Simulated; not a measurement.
# TaAl3: properties at the relaxed cell

The task here is to estimate one member of a computed series from the others.

Program: an electronic-structure code. Level of theory: DFT PBEsol, scalar-relativistic, plane waves, PAW. These are calculated values, not measurements.

### The system as given

It takes space group I4/mmm (No. 139, tetragonal). The conventional cell has a = 3.829 Å, b = 3.829 Å, c = 8.503 Å, α = 90.00°, β = 90.00°, γ = 90.00°. Around Ta (site symmetry 4/mmm) lie 12 Al at 2.71 to 2.86 Å. Around Al (site symmetry 4/mmm) lie 4 Ta at 2.71 Å and 8 Al at 2.86 Å. Al (site symmetry -4m2) has 8 Al at 2.71 to 2.86 Å and 4 Ta at 2.86 Å as nearest neighbours.

Coordinates:

```xyz
4
Lattice="-1.9146 1.9146 4.2515 1.9146 -1.9146 4.2515 1.9146 1.9146 -4.2515" Properties=species:S:1:pos:R:3 pbc="T T T"
Ta    0.0000    0.0000    4.2515
Al    0.0000    0.0000    0.0000
Al    0.0000    1.9146    2.1257
Al    1.9146    0.0000    2.1257
```

This cell was relaxed beforehand with the same method: volume 15.58 Å³/atom, gap on the mesh none (metal).

Set-up of the first run:

input.yaml reads:

```yaml
crystal:
  lattice:
    - [-1.895219237, 1.895219237, 4.2085416589]
    - [1.895219237, -1.895219237, 4.2085416589]
    - [1.895219237, 1.895219237, -4.2085416589]
  atoms:
    - { symbol: Ta, position: [0.5, 0.5, 0.0] }
    - { symbol: Al, position: [0.0, 0.0, 0.0] }
    - { symbol: Al, position: [0.75, 0.25, 0.5] }
    - { symbol: Al, position: [0.25, 0.75, 0.5] }
basis:
  ecutwfc: 420
kpoints:
  mp_grid: { grid: [16, 16, 16] }
hamiltonian:
  xc: pbesol
scf:
  occupations: { method: gaussian, width: 0.1 }
output:
  forces: true
  stress: true
  eigenvalues: true
  write_density: true
  write_potential: true
  elf: true
  volumetric_format: npy
relax:
  adjacent_minimum: "off"
  f_tol: 0.01
  max_steps: 30
  cell: { stress_tol: 0.1, fix: [volume] }
```

On the command line:

```
$ dft run input.yaml --threads 1 --pin off --max-ram 2560MiB --backend cpu --events-out ev --progress --plain --runs-dir out
```

Among the steps run: The cell scaled to 0.97 of its volume; The cell scaled to 1.03 of its volume; The cell scaled to 0.94 of its volume; Point at V/V0 = 1.06; Point at V/V0 = 0.91; Volume × 1.10; The cell scaled to 0.88 of its volume.

One table of the session follows, with a row left open; its other results are not shown here.

It belongs to the step «Equation of state». 

| volume (Å³/atom) | energy above the lowest point (meV/atom) | pressure (GPa) |
| --- | --- | --- |
| 13.714 | 119.6 | 22.85 |
| 14.181 | 63.6 | 15.77 |
| 14.649 | 26.7 | 9.69 |
| 15.116 | ? | ? |
| 15.584 | 0.0 | -0.03 |
| 16.052 | 5.9 | -3.89 |
| 16.519 | 22.2 | -7.20 |
| 17.142 | 57.7 | -10.88 |

**Question.** Estimate the row for volume (Å³/atom) = 15.116.

Worked estimate for «energy above the lowest point (meV/atom)». A straight line through the neighbours (14.649, 26.7) and (15.584, 0.0) gives 26.7 + (0.0 − 26.7) × (15.116 − 14.649) / (15.584 − 14.649) = 13.4; a parabola fitted to 4 rows on both sides gives 6.2.

**Answer.** energy above the lowest point (meV/atom): 6.3; pressure (GPa): 4.46. In «energy above the lowest point (meV/atom)» the line misses by +7.1 and the parabola by -0.1.

Wall time of the runs with 4 atoms in the input, where recorded: PBEsol fixed-volume relaxation (7 runs), 41 s to 1.8 min each; PBEsol cell relaxation, 95 s. They ran on one thread of Arm Neoverse V1. This isn't a like-for-like benchmark. The hosts were shared, so the times are rough. The program was a development build.
